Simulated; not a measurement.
# PbS: the effect of target pressure

PbS:

```
Pb S
1.0
     2.07995   -5.99130    0.00000
     2.07995    5.99130    0.00000
     0.00000    0.00000    4.27932
Pb S
2 2
Cartesian
  2.0800 4.4268 1.0698
  2.0800 -4.4268 3.2095
  2.0800 1.7399 1.0698
  2.0800 -1.7399 3.2095
```

Measurements of this composition are mostly on another form, of space group No. 225.

Alike in all runs:

| Quantity | Value |
| --- | --- |
| Program | unnamed code |
| Task | relaxation of cell and atoms |
| Functional | PBEsol |
| Potentials or basis | all-electron LAPW, scalar-relativistic |
| Basis error allowed | 0.002 eV/atom |
| k mesh | 7 × 7 × 6 |
| Occupations | fermi-dirac, width 0.05 eV |
| Spin | no spin polarisation |

Each run relaxes the cell or the atoms first.

Question: One run gave: relaxed volume 21.60 Å³/atom. Which target pressure did it use?
A. 30 GPa
B. 0 GPa
C. 20 GPa
D. 10 GPa
E. 5 GPa

Answer: D.

```tsv
target pressure	relaxed volume (Å³/atom)
0 GPa	25.16
5 GPa	22.93
10 GPa	21.60
20 GPa	19.81
30 GPa	18.55
```

Caveats: the volume moved by over 15 % (some runs).

Time and hardware: 5 timed runs behind this (PBEsol cell relaxation; inputs of 4 atoms) took 2.1 to 3.7 min of wall time each (median 2.8 min), on 2 threads of Arm Neoverse V2. The hosts were shared with other jobs. The program was a development build.
